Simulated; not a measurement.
# La3InN (Pm-3m): convergence with n extra bands

Aim: find how far n extra bands must go before the results for La3InN settle, at PBEsol. This setting moves, with any that are tied to it; all else stays.

Everything below comes from runs of the program. Logs are shortened: lines on timing, memory, paths and dates and some standing lists are left out, and cuts for length are marked.

### 1 The structure

The structure is cubic, space group Pm-3m (No. 221). Conventional cell: a = 5.128 Å, b = 5.128 Å, c = 5.128 Å, α = 90.00°, β = 90.00°, γ = 90.00°. La (site symmetry 4/mmm) is surrounded by 2 N at 2.56 Å. Around In (site symmetry m-3m) lie 12 La at 3.63 Å. N (site symmetry m-3m) is surrounded by 6 La at 2.56 Å.

### 2 With n extra bands 1

Contents of input.yaml:

```yaml
crystal:
  lattice:
    - [5.1275, 0.0, 0.0]
    - [0.0, 5.1275, 0.0]
    - [0.0, 0.0, 5.1275]
  atoms:
    - { symbol: La, position: [0.5, 0.0, 0.5] }
    - { symbol: La, position: [0.0, 0.5, 0.5] }
    - { symbol: La, position: [0.5, 0.5, 0.0] }
    - { symbol: In, position: [0.0, 0.0, 0.0] }
    - { symbol: "N", position: [0.5, 0.5, 0.5] }
hamiltonian:
  xc: pbesol
  pseudopotentials: { kind: paw }
kpoints:
  mp_grid: { grid: [5, 5, 5] }
scf:
  occupations: { method: gaussian, width: 0.05 }
  n_extra_bands: 1
output:
  forces: true
  stress: true
  eigenvalues: true
```

Potentials or basis: built-in PAW.

Command:

```bash
> dft run input.yaml --threads 2 --pin off --max-ram 5632MiB --backend cpu --events-out ev --progress --plain --runs-dir out
```

What it wrote:

```text
Warning: RAYON_NUM_THREADS=2 ignored (pool sized by the plan → 2); use --threads N
scf.n_extra_bands = 1 over 26 filled bands (N_el = 51.0): the run solves 27 bands
Engine: dft, aarch64-unknown-linux-gnu
Pseudopotentials: kind: paw
Pseudopotential: La, paw, valence charge 11, recommended cutoff 420 eV (normal), La.paw
Pseudopotential: In, paw, valence charge 13, recommended cutoff 420 eV (normal), In.paw
Pseudopotential: N, paw, valence charge 5, recommended cutoff 420 eV (normal), N.paw
Functional definition: PBEsol
  exchange = pbesol_x
  correlation = pbesol_c
Crystal: 5 atoms, lattice volume = 134.808 Å³
Basis set: ecut = 420 eV, 2601 PW (Γ), exchange–correlation on 72×72×72 points (8 copies of the dense FFT grid, shifted against one another)
Bands: 27, of which v1, the nominal top of the filled ones, is band 26 counted from 1 (25 counted from 0)
Symmetry: 48 space group operations
Space group: Pm-3m (ITA 221), of the structure as read, at distance tolerance 5.1e-5 Å
k-points: 10 of 125
Non-local potential: La, projectors of the file, l = 0: 3, l = 1: 2, l = 2: 2, l = 3: 3
Non-local potential: In, projectors of the file, l = 0: 2, l = 1: 2, l = 2: 2, l = 3: 2
Non-local potential: N, projectors of the file, l = 0: 2, l = 1: 2, l = 2: 1
PAW form: soft (Blöchl's): semilocal exchange-correlation on the pseudo side does not see the compensation charge
PAW frozen core: La, regenerated for the run's functional, and the local potential with it (the file was generated under x = pbe(κ = 0.804, μ = 0.2195149727645171), c = pbe(β = 0.06672455060314922))
PAW frozen core: In, regenerated for the run's functional, and the local potential with it (the file was generated under x = pbe(κ = 0.804, μ = 0.2195149727645171), c = pbe(β = 0.06672455060314922))
PAW frozen core: N, regenerated for the run's functional, and the local potential with it (the file was generated under x = pbe(κ = 0.804, μ = 0.2195149727645171), c = pbe(β = 0.06672455060314922))
PAW one-centre angular grid: La, 590 points (default); XC on 64 Gauss nodes
PAW one-centre angular grid: In, 590 points (default); XC on 64 Gauss nodes
PAW one-centre angular grid: N, 110 points (default); XC on 64 Gauss nodes
[... 17 lines left out ...]
Internal energy: -24392.253492 eV  (E = F + TS)
E sigma→0 (E₀):  -24392.258320 eV
Entropy (-TS):   -0.009656 eV (-1.931 meV/atom)
Fermi energy:    11.292386 eV
--- Per-component energies (eV) ---
  E_band       = -103.401474
  E_kinetic    = 949.351041
  E_local      = -2298.390951  (includes V_loc(G=0)·N_el)
  E_nonlocal   = 704.125614
  E_hartree    = 837.759850
  E_xc         = -688.765180
  E_vxc        = -618.542609  (∫ρ·V_xc dr)
  E_paw        = -20191.534825  (= ΣΔE_a)
  E_vpaw       = -515.460016  (= ΣTr[D̂ρ^β])
  E_aug_tail   = 0.000113  (compensation charges beyond the density's cutoff)
  E_ewald      = -3705.571684
  E_core_change = 0.772530  (= ΣΔE_core)
  E_smearing   = -0.009656  (= −TS)
  E_closure    = -0.000000  (closes the sum)
  Σ components = -24392.263148   (vs F -24392.263148, Δ=0.00e0)
--- Forces (eV/Å), atoms counted from 1 ---
  atom   1  La    -0.00000000    -0.00000000     0.00000000
  atom   2  La     0.00000000     0.00000000    -0.00000000
  atom   3  La     0.00000000     0.00000000     0.00000000
  atom   4  In    -0.00000000    -0.00000000    -0.00000000
  atom   5  N      0.00000000     0.00000000    -0.00000000
  max |Σ_I F_I| component: 1.33e-29 eV/Å
--- Stress (GPa, compression-positive) ---
       -2.301248      -0.000000       0.000000
       -0.000000      -2.301248       0.000000
       -0.000000       0.000000      -2.301248
  P = ⅓ Tr σ = -2.3012 GPa (-23.012 kbar)
--- Band table (eV; the first three rows and the last of 10) ---
  k-point 0: bands = ["-21.3312", "-21.0239", "-21.0239", "-5.6378", "-5.6378", "-5.6378", "-4.7674", "-4.7674", "-4.7674", "-4.3702", "-4.3702", "-4.3702", "-2.2303", "-2.2303", "-2.2303", "-2.2186", "-2.2186", "-2.1829", "5.6245", "9.8601", "9.8601", "9.8601", "10.5265", "10.5265", "10.5698", "10.5698", "10.5698"]
  k-point 1: bands = ["-21.3058", "-21.0496", "-21.0235", "-5.6281", "-5.5778", "-5.5778", "-4.7995", "-4.7995", "-4.7871", "-4.6492", "-4.4200", "-4.4200", "-2.2301", "-2.2197", "-2.2197", "-2.2152", "-2.2100", "-1.7418", "5.8997", "9.1069", "9.7218", "9.7218", "10.1096", "10.6574", "10.7688", "10.7688", "10.8913"]
  k-point 2: bands = ["-21.2469", "-21.1091", "-21.0228", "-5.5819", "-5.4533", "-5.4533", "-5.0240", "-4.8862", "-4.8862", "-4.8183", "-4.4927", "-4.4927", "-2.2298", "-2.2096", "-2.2026", "-2.2026", "-2.1964", "-1.0951", "6.4957", "8.0397", "9.1377", "9.6227", "9.6227", "10.7253", "10.7253", "10.8299", "11.7487"]
  k-point 9: bands = ["-21.1429", "-21.1131", "-21.1131", "-6.8540", "-5.4242", "-5.4058", "-5.4058", "-4.4748", "-4.4748", "-4.3987", "-4.3523", "-4.3523", "-2.2249", "-2.2239", "-2.2239", "-2.2031", "-2.2031", "0.1487", "6.2911", "7.4279", "7.4585", "7.4585", "10.6172", "11.2524", "11.2524", "12.4158", "12.4158"]
```

It took 1.7 s on 2 threads of Arm Neoverse V2, shared host; peak memory 0.41 GiB.

Results:

```yaml
Free_energy: -24392.2631 eV
Pressure: -2.3 GPa
Band_gap_on_the_k_mesh: none (metal or under the smearing width)
```

### 3 With n extra bands 2

input.yaml: that of step 2 with these lines changed.

```diff
@@ -18,3 +18,3 @@
   occupations: { method: gaussian, width: 0.05 }
-  n_extra_bands: 1
+  n_extra_bands: 2
 output:
```

Potentials or basis: built-in PAW.

Command:

```bash
> dft run input.yaml --threads 2 --pin off --max-ram 5632MiB --backend cpu --events-out ev --progress --plain --runs-dir out
```

It took 1.5 s on 2 threads of Arm Neoverse V2, shared host; peak memory 0.41 GiB.

Results:

```yaml
Free_energy: -24392.2631 eV
Pressure: -2.3 GPa
Band_gap_on_the_k_mesh: none (metal or under the smearing width)
```

### 4 With n extra bands 4

input.yaml: that of step 3 with these lines changed.

```diff
@@ -18,3 +18,3 @@
   occupations: { method: gaussian, width: 0.05 }
-  n_extra_bands: 2
+  n_extra_bands: 4
 output:
```

Command:

```bash
> dft run input.yaml --threads 2 --pin off --max-ram 5632MiB --backend cpu --events-out ev --progress --plain --runs-dir out
```

It took 1.5 s on 2 threads of Arm Neoverse V2, shared host; peak memory 0.41 GiB.

What came out:

```yaml
Free_energy: -24392.2631 eV
Pressure: -2.3 GPa
Band_gap_on_the_k_mesh: none (metal or under the smearing width)
```

### 5 With n extra bands 8

input.yaml: that of step 4 with these lines changed.

```diff
@@ -18,3 +18,3 @@
   occupations: { method: gaussian, width: 0.05 }
-  n_extra_bands: 4
+  n_extra_bands: 8
 output:
```

Command:

```bash
> dft run input.yaml --threads 2 --pin off --max-ram 5632MiB --backend cpu --events-out ev --progress --plain --runs-dir out
```

It took 1.8 s on 2 threads of Arm Neoverse V2, shared host; peak memory 0.41 GiB.

The run converged. Its results:

* Free energy: -24392.2631 eV
* Pressure: -2.3 GPa
* Band gap on the k mesh: none (metal or under the smearing width)

### 6 With n extra bands 16

input.yaml: that of step 5 with these lines changed.

```diff
@@ -18,3 +18,3 @@
   occupations: { method: gaussian, width: 0.05 }
-  n_extra_bands: 8
+  n_extra_bands: 16
 output:
```

Potentials or basis: built-in PAW.

Command:

```bash
> dft run input.yaml --threads 2 --pin off --max-ram 5632MiB --backend cpu --events-out ev --progress --plain --runs-dir out
```

Run time: 2 s. Hardware: 2 threads of Arm Neoverse V2, shared host; peak memory 0.42 GiB.

It converged, with:

| Item | Value |
| --- | --- |
| Free energy | -24392.2631 eV |
| Pressure | -2.3 GPa |
| Band gap on the k mesh | none (metal or under the smearing width) |

### 7 With n extra bands 32

input.yaml: that of step 6 with these lines changed.

```diff
@@ -18,3 +18,3 @@
   occupations: { method: gaussian, width: 0.05 }
-  n_extra_bands: 16
+  n_extra_bands: 32
 output:
```

Command:

```bash
> dft run input.yaml --threads 2 --pin off --max-ram 5632MiB --backend cpu --events-out ev --progress --plain --runs-dir out
```

Run time: 1.9 s. Hardware: 2 threads of Arm Neoverse V2, shared host; peak memory 0.44 GiB.

Results (log left out):

```yaml
Free_energy: -24392.2631 eV
Pressure: -2.3 GPa
Band_gap_on_the_k_mesh: none (metal or under the smearing width)
```

### 8 Result

| n extra bands | energy less the tightest run, at zero smearing (meV/atom) | SCF cycles | CPU time (s) | peak memory (GiB) |
| --- | --- | --- | --- | --- |
| 1 | 0.00 | 7 | 3.2 | 0.41 |
| 2 | 0.00 | 7 | 2.8 | 0.41 |
| 4 | 0.00 | 7 | 2.9 | 0.41 |
| 8 | 0.00 | 7 | 3.3 | 0.41 |
| 16 | 0.00 | 8 | 3.8 | 0.42 |
| 32 | 0.00 | 7 | 3.7 | 0.44 |

Against the tightest run, the energy stays within 1 meV/atom from 1 on. The tightest run that finished is the yardstick and may itself not be fully converged.

Caveats: the PAW data sets come from PBE, with cores solved anew for the run's functional, which leaves a small shift of forces and pressure.
